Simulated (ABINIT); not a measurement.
Nb2CS2: single point with PBE

Nb2CS2:

```xyz
5
Lattice="3.2690 0.0000 0.0000 -1.6345 2.8310 0.0000 0.0000 0.0000 8.5470" Properties=species:S:1:pos:R:3 pbc="T T T"
Nb    1.6345    0.9437    7.3419
Nb    0.0000    1.8874    1.2051
S     1.6345    0.9437    2.8462
S     0.0000    1.8874    5.7008
C     0.0000    0.0000    0.0000
```

| Property | Result |
| --- | --- |
| Program | ABINIT 10.8.3 (patched build) |
| Task | single point |
| Functional | PBE |
| Potentials or basis | JTH PAW PBE v2.0 |
| Cutoff | 544 eV |
| k mesh | 9 × 9 × 3 |
| Occupations | fermi-dirac, width 0.05 eV |
| Spin | no spin polarisation |

```yaml
Pressure: 0.5 GPa
Largest_force: 0.283 eV/Å
Band_gap_on_the_k_mesh: none (metal or under the smearing width)
Valence_electrons_inside_the_program's_atomic_spheres: Nb 10.11; S 3.57; C 2.44
```

Forces in eV/Å, atoms in the order of the input:
```
Nb   0.000  0.000  0.283
Nb   0.000  0.000 -0.283
S    0.000  0.000 -0.162
S    0.000  0.000  0.162
C    0.000  0.000  0.000
```

Stress tensor (GPa, compression positive):
```
 0.79  0.00  0.00
 0.00  0.79  0.00
 0.00  0.00 -0.15
```

Levels at points of the mesh, in eV from the Fermi level:
```
           k point  band 18  band 19  band 20  band 21  band 22  band 23  band 24  band 25
(0.00, 0.00, 0.00)    -0.79    -0.69    -0.69    -0.39     0.06     0.06     1.43     1.43
```

It took 91 s on 1 thread of Arm Neoverse V1, on a shared host, peak memory 0.19 GiB.

Caveat: this functional lacks dispersion, which binds the layers, so the pressure and a relaxed spacing across them are unreliable.
